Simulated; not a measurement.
The system is CrSBr.

```
Br Cr S
1.0
     3.54046    0.00000    0.00000
     0.00000    4.75547    0.00000
     0.00000    0.00000    8.39404
Br Cr S
2 2 2
Direct
  0.50000 0.50000 0.33404
  0.00000 0.00000 0.66596
  0.00000 0.50000 0.12126
  0.50000 0.00000 0.87874
  0.00000 0.00000 0.07050
  0.50000 0.50000 0.92950
```

The cell is a database's computed one.

Base run:

```yaml
Program: an electronic-structure code
Functional: PBEsol
Potentials_or_basis: built-in PAW
Cutoff: "420 eV (not typed: the program's choice for these potentials)"
k_mesh: 8 × 6 × 3
Occupations: fermi-dirac, width 0.05 eV
Spin: collinear spin, ferromagnetic start
Starting_moments: "[0.0, 0.0, 3.0, 3.0, 0.0, 0.0] μB"
Hubbard_terms: Cr d U = 3 eV
```

Its results: band gap on the k mesh 0.55 eV, indirect (least direct gap 0.60 eV); pressure -0.5 GPa; net moment 6.00 μB per cell; site moments Br -0.06; Cr +2.91; S -0.21 μB; largest force 0.092 eV/Å.

Problem. The run is repeated on the same cell with these changes: hubbard terms from Cr d U = 3 eV to Cr d U = 1 eV. What comes out?

Solution. Band gap on the k mesh 0.48 eV, direct; pressure -2.1 GPa; net moment 6.00 μB per cell; site moments Br -0.01; Cr +2.77; S -0.14 μB; largest force 0.251 eV/Å.

Caveats: the magnetic or orbital state may not be the lowest; odd divisions of the mesh miss points on the zone boundary, where band edges often lie, so the gap on the mesh can be too wide; only a ferromagnetic start was run, and an antiferromagnetic order may lie lower in energy; the PAW data sets come from PBE, with cores solved anew for the run's functional, which leaves a small shift of forces and pressure; the density of states is complete only up to the lowest level of the last band computed.

A k mesh can miss the band edges.

Run times: of two timed runs behind this (inputs of 6 atoms), the shorter needed 48 s of wall time and the longer 52 s, on 2 threads of Arm Neoverse V2. Launch command: `dft run input.yaml --threads 2 --pin off --max-ram 5632MiB --backend cpu --events-out ev --progress --plain --runs-dir out`. The hosts were shared with other jobs. The program was a development build.
